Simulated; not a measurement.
A plane-wave DFT run (scalar-relativistic PAW potentials unless the input names others): input and command.

```yaml
crystal:
  lattice:
    - [0.0, 4.3797259393, -4.3797259393]
    - [4.3797259393, 4.3797259393, 0.0]
    - [4.3797259393, 0.0, -4.3797259393]
  atoms:
    - { symbol: Al, position: [0.1226081309, 0.1253187973, 0.1277162837] }
    - { symbol: Si, position: [0.1191531185, 0.6287703092, 0.1242821945] }
    - { symbol: Si, position: [0.6260297174, 0.1219021348, 0.124279019] }
    - { symbol: Si, position: [0.6260360607, 0.6287731078, 0.1242773043] }
    - { symbol: Si, position: [0.11914822, 0.1219028266, 0.6311585632] }
    - { symbol: Si, position: [0.1191498923, 0.628770166, 0.631163975] }
    - { symbol: Si, position: [0.6260313208, 0.1219031052, 0.6311527095] }
    - { symbol: Si, position: [0.6225974546, 0.6253345674, 0.6277206709] }
    - { symbol: C, position: [-0.0059629463, -0.0032254699, 0.5133988269] }
    - { symbol: C, position: [-0.0020110818, 0.5002000709, 0.5025975934] }
    - { symbol: C, position: [0.4974700095, 0.0007357366, 0.502580707] }
    - { symbol: C, position: [0.4974574335, 0.5002051022, 0.5025923534] }
    - { symbol: C, position: [-0.0059592066, -0.0032216437, 0.9991698274] }
    - { symbol: C, position: [-0.0059518356, 0.5109715171, 0.9991792868] }
    - { symbol: C, position: [0.5082655276, -0.0032176362, 0.9991633051] }
    - { symbol: C, position: [0.4974503905, 0.5002129848, 1.0031210455] }
  host:
    lattice:
      - [0.0, 2.1898629697, 2.1898629697]
      - [2.1898629697, 0.0, 2.1898629697]
      - [2.1898629697, 2.1898629697, 0.0]
    atoms:
      - { symbol: Si, position: [0.75, 0.75, 0.75] }
      - { symbol: C, position: [0.0, 0.0, 0.0] }
total_charge: -1
basis:
  ecutwfc: 420
  xc_grid: 2
kpoints:
  mp_grid: { grid: [4, 4, 4], shift: [0.0, 0.0, 0.0] }
hamiltonian:
  xc: pbe
scf:
  occupations: { method: gaussian, width: 0.01 }
  algorithm: direct_min
output:
  forces: true
  eigenvalues: true
```

```bash
dft run input.yaml --threads 4 --pin off --max-ram 8192MiB --backend cpu --events-out ev --progress --plain --runs-dir out
```

Abridged log:
```
Warning: the atoms were moved onto the symmetric positions of the space group found under crystal.symmetry.tolerance 1.0e-5 (fractional; ...
Warning: at least one further symmetry operation maps every atom of the structure, as the run holds it, onto an atom to within 2.27e-5 (fractional), and is not used: no operation is sought that the atoms, as the run holds them, miss by more than 2.00e-5, twice crystal.symmetry.tolerance (1.0e-5). ...
Warning: 2 further operations each map every atom onto an atom to within the bar at which the run's group was sought, crystal.symmetry.tolerance = 1.0e-5 (fractional) or twice it, and were not used: together with those that the run uses (2 unitary) they do not form a group (the best of them misses by 1.61e-5). ...
Basis set: ecut = 420 eV, 3287 PW (Γ), exchange–correlation on 90×90×90 points (8 copies of the dense FFT grid, shifted against one another)
Bands: 48, of which v1, the nominal top of the filled ones, is band 32 counted from 1 (31 counted from 0)
Symmetry: 2 space group operations
k-points: 24 of 64 (time reversal used)
SCF iter   1: F=—  HF=-6988.028103 eV  |F-HF|=—  |Δ(HF+E_count)|=         —  Δρ=9.64e-3  dr2=2.08e-1  ethr=1.77e-3  ⟨swp⟩=11.7  Hψ=6541  notcnv=0
SCF iter   2: F=—  HF=-6988.003653 eV  |F-HF|=—  |Δ(HF+E_count)|=   2.45e-2  Δρ=8.00e-3  dr2=1.19e-1  ethr=3.25e-4  ⟨swp⟩=5.2  Hψ=3774  notcnv=0  defer=1
SCF iter   3: F=—  HF=-6987.966081 eV  |F-HF|=—  |Δ(HF+E_count)|=   3.76e-2  Δρ=1.51e-3  dr2=5.33e-3  ethr=8.29e-6  ⟨swp⟩=6.3  Hψ=5753  notcnv=0  defer=19
SCF iter   4: F=—  HF=-6987.964514 eV  |F-HF|=—  |Δ(HF+E_count)|=   1.57e-3  Δρ=2.04e-4  dr2=1.64e-4  ethr=8.29e-6  ⟨swp⟩=4.0  Hψ=2599  notcnv=0  defer=1
SCF iter   5: F=—  HF=-6987.964462 eV  |F-HF|=—  |Δ(HF+E_count)|=   5.18e-5  Δρ=3.44e-5  dr2=2.31e-6  ethr=2.56e-7  ⟨swp⟩=2.2  Hψ=2100  notcnv=0  defer=1
SCF iter   6: F=—  HF=-6987.964461 eV  |F-HF|=—  |Δ(HF+E_count)|=   3.89e-7  Δρ=6.14e-6  dr2=6.51e-8  ethr=3.61e-9  ⟨swp⟩=4.0  Hψ=2605  notcnv=0  defer=1
SCF iter   7: F=-6987.964461 eV  HF=-6987.964461 eV  |F-HF|=5.46e-9  |Δ(HF+E_count)|=   1.50e-8  Δρ=1.83e-6  dr2=6.95e-9  ethr=1.02e-10  ⟨swp⟩=3.1  Hψ=2566  notcnv=0  defer=1
SCF 1 converged in 7 iterations: F = -6987.964461 eV  dr2 = 6.95e-9
  Residual-converged pass: ⟨swp⟩=3.0  Hψ=2116  notcnv=0  max |occ|·‖R‖ = 6.3e-6 eV (tolerance 6.7e-6 eV) dr2=7.55e-9  dr2_onsite=1.60e-10  max |Δocc| = 0.0e0
SCF converged after 7 iterations
Stability not checked: this state was not tested for a lower state beside it, because a direct minimisation reached the state, and no test of it is asked (direct_minimisation; see scf.lower_state_search)
Free energy (F): -6987.964461 eV
Harris-Foulkes:  -6987.964461 eV  (|F-HF|=5.46e-9)
Internal energy: -6987.964461 eV  (E = F + TS)
E sigma→0 (E₀):  -6987.964461 eV
Fermi energy:    9.996709 eV
--- Forces (eV/Å), atoms counted from 1 ---
  atom   1  Al     0.00117671    -0.00084907    -0.00084907
  atom   2  Si     0.00054500    -0.00042885    -0.00427737
  atom   3  Si     0.00427326    -0.00009748    -0.00009748
  atom   4  Si     0.00054500    -0.00427737    -0.00042885
  atom   5  Si    -0.00027532     0.00393175    -0.00083240
  atom   6  Si    -0.00372709    -0.00034189    -0.00034189
  atom   7  Si    -0.00027532    -0.00083240     0.00393175
  atom   8  Si     0.00062677     0.00022130     0.00022130
  atom   9  C     -0.00787323     0.00767613     0.00767613
  atom  10  C      0.00135380    -0.00148278     0.00240434
  atom  11  C     -0.00129819    -0.00208043    -0.00208043
  atom  12  C      0.00135380     0.00240434    -0.00148278
  atom  13  C      0.00622535     0.00672022    -0.00665629
  atom  14  C     -0.00604789    -0.00560609    -0.00560609
  atom  15  C      0.00622535    -0.00665629     0.00672022
  atom  16  C     -0.00282831     0.00169929     0.00169929
```

Apart from outputs, empty bands and the relaxation, which only the reference makes, the input differs from a reference run on usual settings in scf.algorithm: not typed → "direct_min"; kpoints.mp_grid.grid: [3, 3, 3] → [4, 4, 4]. The reference, at the same geometry, ended its own course with largest force 0.002 eV/Å, gap on the mesh 1.10 eV. This run converged in 7 SCF iterations with an energy at zero smearing 4.60 meV/atom below the reference's, largest force 0.013 eV/Å, gap on the mesh 1.11 eV.

It took 35 s on 4 threads of AMD EPYC (Zen 3) (shared host), peak memory 0.79 GiB.